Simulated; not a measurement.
# Electric field gradients in Ba3Nb2CdO9

The cell is a computed structure from the Materials Project (it need not be an observed phase), taken as it stands.

Space group P-3m1 (No. 164); a = 5.9763, c = 7.3793 Å, γ = 120.00°.

```csv
site,Wyckoff,site symmetry,x,y,z
Ba1,1a,-3m.,0.0000,0.0000,0.0000
Ba2,2d,3m.,0.3333,0.6667,0.6684
Nb,2d,3m.,0.3333,0.6667,0.1699
Cd,1b,-3m.,0.0000,0.0000,0.5000
O7,6i,.m.,0.1761,0.8239,0.3140
O13,3e,.2/m.,0.5000,0.0000,0.0000
```

One atom of each set is listed.

Method: Kohn–Sham DFT, PBE, plane waves and PAW, scalar-relativistic, 420 eV cutoff, Γ-centred 5×5×3 k-points, Fermi–Dirac smearing 0.02 eV.

C_Q = eQV_zz/h, which is 24.18 MHz for Q = 1 b and V_zz = 10²¹ V/m²; η = (V_xx − V_yy)/V_zz.

¹³⁷Ba: I = 3/2, Q = 236.0 mb; Nb-93: I = 9/2, Q = -320.0 mb; O-17: I = 5/2, Q = -25.58 mb. Q values from Pyykkö, Mol. Phys. 116, 1328 (2018).

Question: What field gradients does the calculation give at each kind of site?

Answer: 

```json
{"site": "Ba1", "atoms": "1", "first shell": "12 O at 2.95–2.99 Å", "V_zz (10²¹ V/m²)": "0.083", "η": "0.00", "C_Q (MHz)": "0.474"}
{"site": "Ba2", "atoms": "2", "first shell": "12 O at 2.99–3.08 Å", "V_zz (10²¹ V/m²)": "0.76", "η": "0.00", "C_Q (MHz)": "4.35"}
{"site": "Nb", "atoms": "2", "first shell": "6 O at 1.94–2.13 Å", "V_zz (10²¹ V/m²)": "1.42", "η": "0.00", "C_Q (MHz)": "-11.0"}
{"site": "Cd", "atoms": "1", "first shell": "6 O at 2.28 Å", "V_zz (10²¹ V/m²)": "-2.00", "η": "0.00", "C_Q (MHz)": "–"}
{"site": "O7", "atoms": "6", "first shell": "1 Nb at 1.94 Å, 1 Cd at 2.28 Å, angle 176°; also 4 Ba at 2.95–3.08 Å", "V_zz (10²¹ V/m²)": "1.75", "η": "0.08", "C_Q (MHz)": "-1.08"}
{"site": "O13", "atoms": "3", "first shell": "2 Nb at 2.13 Å, angle 180°; also 4 Ba at 2.99 Å", "V_zz (10²¹ V/m²)": "1.95", "η": "0.15", "C_Q (MHz)": "-1.21"}
```

An axis of threefold or higher order runs through Ba1, Ba2, Nb and Cd, so V_zz lies along it and η is zero.

Cd has no stable isotope with a ground-state quadrupole moment in the table, so no C_Q is given.

The largest force is 0.5 eV/Å, so the atoms aren't at the calculated equilibrium and relaxing them would move these values. Without spin–orbit coupling (the program notes it for Ba, Cd and Nb) the gradients can shift by some per cent, and by up to a factor of two, as the program warns.

The run took 18 s of wall time (18 s of CPU time) and 0.76 GiB at its peak, on 1 thread of Intel Xeon 6975P-C (Granite Rapids) (x86_64; 16 cores open to the job, memory cap 2.5 GiB, no GPU), a shared host with a load of 1.1 a core.
